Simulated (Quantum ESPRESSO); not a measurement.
Here is a Quantum ESPRESSO 7.5 calculation.

pw.in

```
&CONTROL
  calculation = 'scf'
  prefix = 'pwscf'
  outdir = './tmp'
  pseudo_dir = './pseudo'
  tprnfor = .true.
  tstress = .true.
  disk_io = 'low'
/
&SYSTEM
  ibrav = 0
  celldm(1) = 8
  nat = 4
  ntyp = 2
  ecutwfc = 92
  nbnd = 36
  input_dft = 'wc'
  occupations = 'smearing'
  smearing = 'fd'
  degauss = 0.00367493
/
&ELECTRONS
  conv_thr = 8d-10
  electron_maxstep = 120
  mixing_beta = 0.5
/
ATOMIC_SPECIES
I    126.9045 I.upf
Cu    63.5460 Cu.upf
CELL_PARAMETERS alat
  1.0180899496421   0.0000000000000   0.0000000000000
 -0.5090449748211   0.8816917597251   0.0000000000000
  0.0000000000000   0.0000000000000   1.6747697779496
ATOMIC_POSITIONS crystal
I      0.6666666667    0.3333333333    0.8850000000
I      0.3333333333    0.6666666667    0.3850000000
Cu     0.6666666667    0.3333333333    0.5000000000
Cu     0.3333333333    0.6666666667    0.0000000000
K_POINTS automatic
4 4 2 0 0 1
```

Contents of gamma.in:

```
&CONTROL
  calculation = 'bands'
  prefix = 'pwscf'
  outdir = './tmp'
  pseudo_dir = './pseudo'
  disk_io = 'low'
  verbosity = 'high'
/
&SYSTEM
  ibrav = 0
  celldm(1) = 8
  nat = 4
  ntyp = 2
  ecutwfc = 92
  nbnd = 36
  input_dft = 'wc'
  occupations = 'smearing'
  smearing = 'fd'
  degauss = 0.00367493
/
&ELECTRONS
  conv_thr = 1d-08
  electron_maxstep = 120
  mixing_beta = 0.5
  diago_full_acc = .true.
  startingwfc = 'random'
/
ATOMIC_SPECIES
I    126.9045 I.upf
Cu    63.5460 Cu.upf
CELL_PARAMETERS alat
  1.0180899496421   0.0000000000000   0.0000000000000
 -0.5090449748211   0.8816917597251   0.0000000000000
  0.0000000000000   0.0000000000000   1.6747697779496
ATOMIC_POSITIONS crystal
I      0.6666666667    0.3333333333    0.8850000000
I      0.3333333333    0.6666666667    0.3850000000
Cu     0.6666666667    0.3333333333    0.5000000000
Cu     0.3333333333    0.6666666667    0.0000000000
K_POINTS crystal
1
0.0 0.0 0.0 1
```

The input scf2.in:

```
&CONTROL
  calculation = 'scf'
  prefix = 'pwscf'
  outdir = './tmp'
  pseudo_dir = './pseudo'
  tprnfor = .true.
  tstress = .true.
  disk_io = 'low'
/
&SYSTEM
  ibrav = 0
  celldm(1) = 8
  nat = 4
  ntyp = 2
  ecutwfc = 92
  nbnd = 36
  input_dft = 'wc'
  occupations = 'fixed'
/
&ELECTRONS
  conv_thr = 1d-13
  electron_maxstep = 120
  mixing_beta = 0.5
  startingpot = 'file'
/
ATOMIC_SPECIES
I    126.9045 I.upf
Cu    63.5460 Cu.upf
CELL_PARAMETERS alat
  1.0180899496421   0.0000000000000   0.0000000000000
 -0.5090449748211   0.8816917597251   0.0000000000000
  0.0000000000000   0.0000000000000   1.6747697779496
ATOMIC_POSITIONS crystal
I      0.6666666667    0.3333333333    0.8850000000
I      0.3333333333    0.6666666667    0.3850000000
Cu     0.6666666667    0.3333333333    0.5000000000
Cu     0.3333333333    0.6666666667    0.0000000000
K_POINTS automatic
4 4 2 0 0 1
```

ph.in

```
dielectric of CuI
&INPUTPH
  prefix = 'pwscf'
  outdir = './tmp'
  tr2_ph = 1d-18
  fildyn = 'dyn'
  niter_ph = 90
  alpha_mix(1) = 0.7
  epsil = .true.
  trans = .false.
  zeu = .true.
/
0.0000000000 0.0000000000 0.0000000000
```

Potentials or basis: unnamed-code NC SR PBE.

Launch:

```sh
$ OMP_NUM_THREADS=1 pw.x -in pw.in > pw.out
$ OMP_NUM_THREADS=1 pw.x -in gamma.in > gamma.out
$ OMP_NUM_THREADS=1 pw.x -in scf2.in > scf2.out
$ OMP_NUM_THREADS=1 ph.x -in ph.in > ph.out
```

Task: What does it give for the largest force?

Result: 0.158 eV/Å.

Task: Estimate the pressure.

Result: -3.0 GPa.

Forces in eV/Å, atoms in the order of the input:
```
I    0.000  0.000 -0.158
I    0.000  0.000 -0.158
Cu   0.000  0.000  0.158
Cu   0.000  0.000  0.158
```

Caveat: the k mesh is coarse (spacing up to 0.44 Å⁻¹), so the values aren't converged; the potentials were made for another functional, which shifts forces and pressure; the cell is more than 3 GPa from zero pressure, which shifts response properties. The run has no spin-orbit coupling, so splittings on I are missing.

The Quantum ESPRESSO run behind this (4 atoms in its input) needed 27 min (wall time) on one thread of Intel Xeon at 2.5 GHz (Skylake/Cascade Lake). The host was shared, so the time is rough.
